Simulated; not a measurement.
The system is YC2.

```
CELL_PARAMETERS angstrom
-1.83855 1.83855 3.09410
1.83855 -1.83855 3.09410
1.83855 1.83855 -3.09410
ATOMIC_POSITIONS crystal
Y 0.00000 0.00000 0.00000
C 0.60490 0.60490 0.00000
C 0.39510 0.39510 0.00000
```

Base run:

| Quantity | Value |
| --- | --- |
| Program | unnamed code |
| Functional | r2SCAN |
| Potentials or basis | built-in PAW |
| Cutoff | 500 eV (not typed: the program's choice for these potentials) |
| k mesh | 10 × 10 × 10 |
| Occupations | fermi-dirac, width 0.05 eV |
| Spin | no spin polarisation |
| Hubbard terms | Y d U = 8 eV |

Its results: band gap on the k mesh none (metal or under the smearing width); pressure 9.1 GPa; largest force 0.016 eV/Å.

**Question.** After a change of settings the same cell gave: band gap on the k mesh none (metal or under the smearing width); pressure 6.4 GPa; largest force 0.089 eV/Å. Which change was it?
A. hubbard terms from Y d U = 8 eV to Y d U = 6 eV
B. hubbard terms from Y d U = 8 eV to Y d U = 2 eV
C. hubbard terms from Y d U = 8 eV to none; hubbard projectors from ortho-atomic (the default) to none

**Answer.** A.

Caveats: U without spin polarisation on a metal has little footing; the PAW data sets come from PBE, with cores solved anew for the run's functional, which leaves a small shift of forces and pressure; the U is typed as a test and isn't derived for this compound.

Wall times with 3 atoms in the input: r2SCAN single point, 4.1 s; r2SCAN+U single point (6 runs), 5.6 to 6.5 s each. They ran on 2 threads of Arm Neoverse V1. Launch command: `dft run input.yaml --threads 2 --pin off --max-ram 5632MiB --backend cpu --events-out ev --progress --plain --runs-dir out`. The times give a sense of scale, and aren't a controlled comparison. The hosts were shared with other jobs. The program was a development build.
